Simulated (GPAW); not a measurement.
The system is ZrS.

```xyz
2
Lattice="0.0000 2.6250 2.6250 2.6250 0.0000 2.6250 2.6250 2.6250 0.0000" Properties=species:S:1:pos:R:3 pbc="T T T"
Zr    0.0000    0.0000    0.0000
S     2.6250    2.6250    2.6250
```

| Property | Result |
| --- | --- |
| Program | GPAW 26.7.0 |
| Task | relaxation of cell and atoms |
| Functional | BLYP |
| Dispersion | D3(BJ) |
| Potentials or basis | PAW data sets generated in the run's folder for this functional |
| Cutoff | 600 eV |
| Basis | pw |
| k mesh | 9 × 9 × 9 |
| Occupations | fermi-dirac, width 0.05 eV |
| Spin | no spin polarisation |

At the start: pressure -6.0 GPa; volume 18.09 Å³/atom.

Problem. How do energy, volume and symmetry change on relaxing?

Solution. Over 4 steps the energy falls by 15.9 meV/atom and the volume is 17.25 Å³/atom (-4.6 %); space group Fm-3m (No. 225, to 0.05 Å).

Step by step:
```tsv
step	energy change (eV)	largest force (eV/Å)	pressure (GPa)	volume (Å³)
1	0.0000	0.0000	-6.01	36.18
2	-0.0165	0.0000	-4.31	35.65
3	-0.0316	0.0000	0.29	34.43
4	-0.0317	0.0000	-0.01	34.50
```

Final structure:
```
Zr S
1.0
     0.00000    2.58390    2.58390
     2.58390    0.00000    2.58390
     2.58390    2.58390    0.00000
Zr S
1 1
Direct
  0.00000 0.00000 0.00000
  0.50000 0.50000 0.50000
```

Caveat: the real-space grid changes only in steps as the cell moves; pairwise dispersion overbinds metals, which lowers pressure and volume.

Timing: the BLYP+D3(BJ) cell relaxation behind this (2 atoms in its input) took 33 s of wall time on one thread of Intel Xeon 6975P-C (Granite Rapids). The host was shared with other jobs.
